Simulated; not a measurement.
Ge2Mo and its competing phases

Computed with an electronic-structure code, DFT PBE, scalar-relativistic, plane waves, PAW. Settings: cutoff 420 eV, Γ-centred meshes spaced at most about 0.3 Å⁻¹, and about 0.25 Å⁻¹ or finer for metals (2π included), Gaussian smearing. No spin polarisation.

The zero of energy is the elements' standard structures at the same level; no fitted shifts are applied.

All energies are static (0 K, no zero-point motion). The k mesh leaves some 4 meV/atom of noise in the energy of each metallic cell.

The competitors are the elements and 3 reference phases of this chemical system (from databases or known types: Ge2Mo, Ge3Mo5, GeMo3), relaxed at the same level; other known phases may be missing.

The candidate was reached from: random cell.

```yaml
crystal:
  lattice:
    - [-1.66831, 1.66831, 4.14360]
    - [1.66831, -1.66831, 4.14360]
    - [1.66831, 1.66831, -4.14360]
  atoms:
    - { symbol: Ge, position: [0.66168, 0.66168, 0.00000] }
    - { symbol: Ge, position: [0.33831, 0.33831, 0.00000] }
    - { symbol: Mo, position: [0.00000, 0.00000, 0.00000] }
```

Q: Where does it stand against these competitors?

A: Not the lowest form: another structure of the same formula lies lower. Its formation energy is -0.141 eV/atom. The lowest competing phase at this composition is this:

```tsv
phase	space group	source	share of atoms	ΔE_f (eV/atom)
Ge2Mo	Pnma (No. 62)	COD	1.0000	-0.162
```

The candidate lies 21 meV/atom above this phase. The same end was reached from a Materials Project cell. Such a margin is small enough for a metastable phase. Whether it is a true minimum wasn't tested by phonons. It has the MoSi2 (C11b) type.
